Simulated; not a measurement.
Computed with an electronic-structure code, DFT PBE, scalar-relativistic, plane waves, PAW. Settings: cutoff 420 eV, Γ-centred meshes spaced at most about 0.3 Å⁻¹, and about 0.25 Å⁻¹ or finer for metals (2π included), Gaussian smearing. No spin polarisation.

These are static total energies at zero pressure.

Two relaxed structures of Al2Cu:

A.

```yaml
crystal:
  lattice:
    - [-3.02602, 3.02602, 2.44215]
    - [3.02602, -3.02602, 2.44215]
    - [3.02602, 3.02602, -2.44215]
  atoms:
    - { symbol: Al, position: [0.84126, 0.65874, 0.50000] }
    - { symbol: Al, position: [0.65874, 0.15874, 0.81747] }
    - { symbol: Al, position: [0.34126, 0.84126, 0.18253] }
    - { symbol: Al, position: [0.15874, 0.34126, 0.50000] }
    - { symbol: Cu, position: [0.25000, 0.25000, 0.00000] }
    - { symbol: Cu, position: [0.75000, 0.75000, 0.00000] }
```

B.

```yaml
crystal:
  lattice:
    - [2.80303, 0.00000, 0.00000]
    - [0.00000, 2.83587, 0.00000]
    - [-1.47458, 0.00000, 5.73907]
  atoms:
    - { symbol: Al, position: [0.64883, 0.50000, 0.29119] }
    - { symbol: Al, position: [0.35117, 0.50000, 0.70881] }
    - { symbol: Cu, position: [0.00000, 0.00000, 0.00000] }
```

Question: Which form is favoured at zero pressure, and by what margin per atom?

Answer: A is lower, by 55 meV/atom. A has space group I4/mcm (No. 140), 14.9 Å³/atom and no gap on its mesh; B has space group P2/m (No. 10), 15.2 Å³/atom and no gap. Counting all near atoms (those within 1.25 times the shortest distance at each site), A has Al 15, Cu 10 and B has Al 10, Cu 12. In A, around Al lie 4 Cu at 2.58 Å, 1 Al at 2.72 Å, 2 Al at 2.90 Å and 8 Al at 3.11–3.22 Å; around Cu lie 2 Cu at 2.44 Å and 8 Al at 2.58 Å. In B, around Al lie 4 Cu at 2.59–2.61 Å, 6 Al at 2.75–2.84 Å and 1 Al at 3.34 Å; around Cu lie 8 Al at 2.59–2.61 Å and 4 Cu at 2.80–2.84 Å. Origin: A, reached from a cell as deposited in COD, among other starts; B, invented, then shaken at random and relaxed again. Shaken at random and relaxed again, A came back. The lowest form computed isn't among them: it has the fluorite type, space group Fm-3m (No. 225), 16.1 Å³/atom, is reached from a Materials Project cell (its symmetry changed) and lies 23 meV/atom below the best shown. Checks on B: no imaginary mode at Γ (other wave vectors untested).

Some types were kept out of the candidates beforehand, so the set may lack a known form.
